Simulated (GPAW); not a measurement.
Crystal: AsRu.

```
CELL_PARAMETERS angstrom
5.73150 0.00000 0.00000
0.00000 3.34278 0.00000
0.00000 0.00000 6.36869
ATOMIC_POSITIONS crystal
Ru 0.00543 0.75000 0.20446
Ru 0.99457 0.25000 0.79554
Ru 0.50543 0.75000 0.29554
Ru 0.49457 0.25000 0.70446
As 0.80378 0.75000 0.56990
As 0.19622 0.25000 0.43010
As 0.30378 0.75000 0.93010
As 0.69622 0.25000 0.06990
```

The cell is a database's computed one.

Program: GPAW 26.7.0. Alike in all runs: no spin polarisation; cell as given; k mesh 3 × 5 × 3; smearing fermi-dirac 0.05 eV; the mesh is coarse, so values aren't converged.

Q: Order these runs on this cell by their pressure, lowest first.
A. level PBEsol; potentials or basis PAW data sets generated in the run's folder for this functional, pw; cutoff (eV) 600; maxiter 150; band path GXSYGZURTZ,YT,UX,SR; band points 100
B. level r2SCAN; potentials or basis GPAW PAW data sets (gpaw-data 1.2.1), pw; cutoff (eV) 600; maxiter 150; band path GXSYGZURTZ,YT,UX,SR; band points 100
C. level LDA; potentials or basis the program's PAW data sets (release 1.2.1) made for this functional, pw; cutoff (eV) 450; maxiter 120; convergence default

A: C (-8.8 GPa), A (-3.8 GPa), B (-0.3 GPa).

Caveats: all runs use coarse meshes; the cutoff is short for stress and forces, so pressures can be off by a GPa or more (some runs); the PAW data sets were made with another functional, which shifts forces and pressure a little (some runs).

Not every run made on this cell is shown here.

Wall-clock times with 8 atoms in the input: LDA single point, 99 s on one thread of Arm Neoverse V2; PBEsol band structure, 11 min on one thread of Arm Neoverse V1; r2SCAN band structure, 21 min on one thread of Arm Neoverse V2. This isn't a like-for-like benchmark. The hosts were shared with other jobs, which can slow a run.
